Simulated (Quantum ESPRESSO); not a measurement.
BeSe under changes of volume

One of the cells (16.290 Å³/atom); the others are scaled copies at fixed shape and fractional positions:

```
Se Be
1.0
     0.00000    2.53500    2.53500
     2.53500    0.00000    2.53500
     2.53500    2.53500    0.00000
Se Be
1 1
Direct
  0.75000 0.75000 0.75000
  0.00000 0.00000 0.00000
```

| Item | Value |
| --- | --- |
| Program | Quantum ESPRESSO 7.5 |
| Functional | PBE |
| Potentials or basis | SSSP 1.3 efficiency PBE |
| Cutoff | 748 eV |
| Density cutoff | 5987 eV |
| k mesh | 9 × 9 × 9 |
| Occupations | fermi-dirac, width 0.05 eV |
| Spin | no spin polarisation |

```csv
volume (Å³/atom),energy over the lowest point (meV/atom),pressure (GPa),gap on the mesh (eV)
15.313,71.38,12.2,2.46
15.639,48.98,9.8,2.51
15.965,?,?,?
16.290,17.94,5.6,2.61
16.616,8.50,3.7,2.65
16.942,2.62,2.1,2.69
17.268,0.00,0.5,2.73
```

Question: What does the run at 15.965 Å³/atom give?

Answer: Energy over the lowest point 31.31 meV/atom; pressure 7.6 GPa; gap on the mesh 2.56 eV.

Worked out: A Birch-Murnaghan fit of order 3 (a polynomial in V^(-2/3)) to the other rows has its minimum at 17.39 Å³/atom, just outside them, with B0 = V·E''(V) = 76 GPa and B' = 3.8. It gives 31.29 meV/atom at 15.965 Å³/atom, against the run's 31.31, and -dE/dV = 7.6 GPa, against 7.6. A straight line through the other rows of the gap, of slope 2.25 eV per unit of ln V, gives 2.56 eV, against the run's 2.56.

Energies are extrapolated to zero smearing.

Caveats: an odd mesh through Γ misses points on the zone boundary, where band edges often lie. Spin-orbit coupling on Se is left out.

Cost: 7 timed runs behind this (PBE single point; inputs of 2 atoms) needed 10 to 16 s of wall time each (median 11 s), on one thread of Arm Neoverse V1. Launch command: `OMP_NUM_THREADS=1 pw.x -in pw.in > pw.out`. The hosts were shared with other jobs.
